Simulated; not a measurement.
CaC2 (C2/c) from a database structure at its r2SCAN geometry, run at 4 levels of theory. Calculated for a static, non-magnetic cell.

The LDA input:
```yaml
crystal:
  lattice:
    - [3.2966688909, -2.0839641852, 0.0202741007]
    - [3.2966688909, 2.0839641852, 0.0202741007]
    - [-2.1537100132, 0.0, 7.0064745845]
  atoms:
    - { symbol: Ca, position: [0.1772106441, 0.8227893559, 0.75] }
    - { symbol: Ca, position: [0.8227893559, 0.1772106441, 0.25] }
    - { symbol: C, position: [0.4228699356, 0.1424405767, 0.5592488037] }
    - { symbol: C, position: [0.8575594233, 0.5771300644, 0.9407511963] }
    - { symbol: C, position: [0.1424405767, 0.4228699356, 0.0592488037] }
    - { symbol: C, position: [0.5771300644, 0.8575594233, 0.4407511963] }
kpoints:
  mp_grid: { grid: [8, 8, 4] }
  band_path:
    path:
      - [0.0, 0.0, 0.0]
      - [-0.358928196, 0.358928196, 0.0]
      - [-0.641071804, -0.358928196, 0.0]
      - [-0.5, -0.5, 0.0]
      - [-0.5, -0.5, 0.5]
      - [-0.669284586, -0.330715414, 0.5]
      - [-0.330715414, 0.330715414, 0.5]
      - [0.0, 0.0, 0.5]
      - [-0.5, 0.0, 0.5]
      - [0.21875, -0.229167, 0.0]
    npoints: 1
hamiltonian:
  xc: lda
scf:
  occupations: { method: fixed }
  n_extra_bands: 5
output:
  forces: true
  stress: true
  eigenvalues: true
```

Main results, then, where recorded, the levels near the gap in eV from the Fermi energy (columns number the bands from 0), one row a point of the path (Γ, C, C₂, Y₂, M₂, D, D₂, A, L₂, (0.219, -0.229, 0)):
```
Crystal: 6 atoms, lattice volume = 96.453 Å³
Symmetry: 4 space group operations
Space group: C2/c (ITA 15)
```
```
Basis set: ecut = 420 eV, 1877 PW (Γ)
Bands: 23, of which v1, the nominal top of the filled ones, is band 18 counted from 1 (17 counted from 0)
k-points: 78 of 256
Free energy (F): -4516.601019 eV
Fermi energy:    4.105870 eV
--- Forces (eV/Å), atoms counted from 1 ---
  atom   1  Ca      0.00000    -0.04871      0.00000
  atom   2  Ca      0.00000      0.04871      0.00000
  atom   3  C     -0.00494      0.16606      0.18912
  atom   4  C       0.00494      0.16606    -0.18912
  atom   5  C     -0.00494    -0.16606      0.18912
  atom   6  C       0.00494    -0.16606    -0.18912
--- Stress (GPa, compression-positive) ---
       -4.226989       0.000000      -0.125713
        0.000000      -4.042170       0.000000
       -0.125714       0.000000      -3.703488
  P = ⅓ Tr σ = -3.9909 GPa (-39.909 kbar)
```
```tsv
band_14	band_15	band_16	band_17	band_18	band_19	band_20
-0.874	-0.831	-0.562	-0.392	3.118	3.945	4.240
-1.639	-1.414	-0.476	-0.236	3.303	5.017	5.031
-1.639	-1.414	-0.476	-0.236	3.303	5.017	5.031
-1.233	-1.164	-0.791	-0.673	1.822	5.278	5.554
-1.324	-1.324	-0.570	-0.570	3.211	3.211	5.623
-1.622	-1.622	-0.287	-0.287	4.354	4.354	5.183
-1.622	-1.622	-0.287	-0.287	4.354	4.354	5.183
-0.810	-0.810	-0.339	-0.339	3.777	3.777	4.448
-1.249	-0.974	-0.579	-0.215	2.634	4.908	5.469
-1.501	-1.240	-0.348	0.011	4.152	4.387	5.020
```

The LDA gap is indirect, 1.81 eV (k = (0.219, -0.229, 0) to Y₂), below the direct gap of 2.50 eV at Y₂.

Q: In the first input these blocks are replaced (the band path and keys that only write files left aside):
```yaml
hamiltonian:
  xc: r2scan
```
What comes out?

A:
```
Basis set: ecut = 500 eV, 2443 PW (Γ)
Bands: 23, of which v1, the nominal top of the filled ones, is band 18 counted from 1 (17 counted from 0)
k-points: 78 of 256
Free energy (F): -4650.880156 eV
Fermi energy:    4.131277 eV
--- Forces (eV/Å), atoms counted from 1 ---
  atom   1  Ca      0.00000      0.00039      0.00000
  atom   2  Ca      0.00000    -0.00039      0.00000
  atom   3  C       0.00049      0.00036      0.00073
  atom   4  C     -0.00049      0.00036    -0.00073
  atom   5  C       0.00049    -0.00036      0.00073
  atom   6  C     -0.00049    -0.00036    -0.00073
--- Stress (GPa, compression-positive) ---
        0.000109       0.000000       0.004095
        0.000000       0.000293       0.000000
        0.004094       0.000000       0.006727
  P = ⅓ Tr σ = 0.0024 GPa (0.024 kbar)
```
```tsv
band_14	band_15	band_16	band_17	band_18	band_19	band_20
-0.852	-0.796	-0.553	-0.298	3.645	4.492	4.800
-1.554	-1.347	-0.488	-0.239	3.818	5.615	5.649
-1.554	-1.347	-0.488	-0.239	3.818	5.615	5.649
-1.146	-1.086	-0.791	-0.680	2.315	5.838	6.235
-1.243	-1.243	-0.574	-0.574	3.724	3.724	6.248
-1.551	-1.551	-0.295	-0.295	4.926	4.926	5.797
-1.551	-1.551	-0.295	-0.295	4.926	4.926	5.797
-0.719	-0.719	-0.277	-0.277	4.289	4.289	5.003
-1.162	-0.899	-0.580	-0.199	3.175	5.548	6.048
-1.434	-1.151	-0.332	0.008	4.708	4.960	5.627
```
The r2SCAN gap is indirect, 2.31 eV (k = (0.219, -0.229, 0) to Y₂), below the direct gap of 3.00 eV at Y₂. The mean stress is close to zero (0.00 GPa).

Q: Another run on the same cell gave
```
Basis set: ecut = 420 eV, 1877 PW (Γ)
Bands: 23, of which v1, the nominal top of the filled ones, is band 18 counted from 1 (17 counted from 0)
k-points: 14 of 32
hybrid outer 1: dexx = +1.537e-2 eV, tail = 3.32e-5 eV
hybrid outer 2: dexx = +9.230e-7 eV, tail = 1.45e-8 eV, Δε = 1.28e-3 eV, ΔF = 2.55e-3 eV/Å
Free energy (F): -4639.142922 eV
Fermi energy:    3.469330 eV
--- Forces (eV/Å), atoms counted from 1 ---
  atom   1  Ca      0.00000    -0.02917      0.00000
  atom   2  Ca      0.00000      0.02917      0.00000
  atom   3  C     -0.02182    -0.20382    -0.20016
  atom   4  C       0.02182    -0.20382      0.20016
  atom   5  C     -0.02182      0.20382    -0.20016
  atom   6  C       0.02182      0.20382      0.20016
--- Stress (GPa, compression-positive) ---
        0.412463       0.000000      -0.156213
        0.000000      -0.417395       0.000000
       -0.156213       0.000000      -0.312123
  P = ⅓ Tr σ = -0.1057 GPa (-1.057 kbar)
```
```tsv
band_14	band_15	band_16	band_17	band_18	band_19	band_20
-0.665	-0.606	-0.586	-0.070	4.730	5.623	5.894
-1.419	-1.210	-0.532	-0.251	4.853	6.744	6.766
-1.419	-1.210	-0.532	-0.251	4.853	6.744	6.766
-0.988	-0.923	-0.868	-0.746	3.285	6.960	7.340
-1.090	-1.090	-0.609	-0.609	4.757	4.757	7.373
-1.420	-1.420	-0.321	-0.321	6.008	6.008	6.941
-1.420	-1.420	-0.321	-0.321	6.008	6.008	6.941
-0.508	-0.508	-0.177	-0.177	5.356	5.356	6.164
-0.988	-0.723	-0.645	-0.218	4.157	6.570	7.199
-1.304	-0.976	-0.309	0.008	5.803	6.057	6.780
```
Which level of theory gave it?

A: It is HSE06, judged by the exchange loop and the size of the gap (a near hybrid could fit too), on 4×4×2; the blocks that differ from the first input, but for the band path:
```yaml
kpoints:
  mp_grid: { grid: [4, 4, 2] }
hamiltonian:
  xc: hse06
```
With HSE06 the valence top lies at k = (0.219, -0.229, 0) and the conduction bottom at Y₂, 3.28 eV higher; the smallest vertical gap, at Y₂, is 4.03 eV. The mean stress, -0.1 GPa, is small, and the program warns that its thresholds are loose for a hybrid's stress.

DDH-PBE0. Against the first input these blocks differ (the band path and keys that only write files left aside):
```yaml
crystal:
  # lattice and atoms as above
  host: atoms
kpoints:
  mp_grid: { grid: [4, 4, 2] }
hamiltonian:
  xc:
    exchange: pbe
    correlation: pbe
    exx: { coeff: inverse_dielectric }
```

```
ε∞ on k-mesh 4×4×2 of a primitive cell: xx 3.6296, yy 4.0668, zz 3.9775; 3/Tr ε∞, of that cell with its empty space = 0.2569829520833528
Basis set: ecut = 420 eV, 1877 PW (Γ)
Bands: 23, of which v1, the nominal top of the filled ones, is band 18 counted from 1 (17 counted from 0)
k-points: 14 of 32
hybrid outer 1: dexx = +2.262e-2 eV, tail = 6.03e-5 eV
hybrid outer 2: dexx = +3.900e-6 eV, tail = 3.65e-8 eV, Δε = 2.46e-3 eV, ΔF = 3.56e-3 eV/Å
Free energy (F): -4639.932204 eV
Fermi energy:    3.028377 eV
--- Forces (eV/Å), atoms counted from 1 ---
  atom   1  Ca      0.00000    -0.02791      0.00000
  atom   2  Ca      0.00000      0.02791      0.00000
  atom   3  C     -0.02846    -0.24659    -0.24065
  atom   4  C       0.02846    -0.24659      0.24065
  atom   5  C     -0.02846      0.24659    -0.24065
  atom   6  C       0.02846      0.24659      0.24065
--- Stress (GPa, compression-positive) ---
        0.366018       0.000000      -0.169139
        0.000000      -0.577884       0.000000
       -0.169138       0.000000      -0.471683
  P = ⅓ Tr σ = -0.2278 GPa (-2.278 kbar)
```
```tsv
band_14	band_15	band_16	band_17	band_18	band_19	band_20
-0.648	-0.594	-0.588	-0.042	5.561	6.465	6.725
-1.419	-1.205	-0.540	-0.255	5.681	7.593	7.618
-1.419	-1.205	-0.540	-0.255	5.681	7.593	7.618
-0.978	-0.910	-0.881	-0.760	4.089	7.809	8.195
-1.082	-1.082	-0.615	-0.615	5.582	5.582	8.227
-1.420	-1.420	-0.326	-0.326	6.849	6.849	7.790
-1.420	-1.420	-0.326	-0.326	6.849	6.849	7.790
-0.490	-0.490	-0.162	-0.162	6.186	6.186	7.012
-0.979	-0.707	-0.658	-0.224	4.968	7.406	8.050
-1.303	-0.967	-0.308	0.009	6.643	6.896	7.630
```

With DDH-PBE0 the valence top lies at k = (0.219, -0.229, 0) and the conduction bottom at Y₂, 4.08 eV higher; the smallest vertical gap, at Y₂, is 4.85 eV. With the atoms held, the mean pressure is -0.2 GPa (compression positive). (The program warns that its thresholds are loose for a hybrid's stress.)

The hybrids run on coarser meshes, which limits their stresses and small splittings of levels.

Totals of different functionals can't be compared.

Cost: 8 timed runs behind this (inputs of 6 atoms) needed 3 to 54 s of wall time each (median 20 s), on 4 threads of Arm Neoverse V1. Of these: LDA single point, 3 s; PBE band structure, 4.1 s; r2SCAN single point, 8.8 s; PBE relaxation, 10 s; r2SCAN relaxation, 30 s; HSE06 single point, 35 s. Launch command: `dft run input.yaml --threads 4 --pin off --max-ram 5529MiB --backend cpu --events-out ev --progress --plain --runs-dir out`. This isn't a like-for-like benchmark. The machines were shared, and the program was a development build.
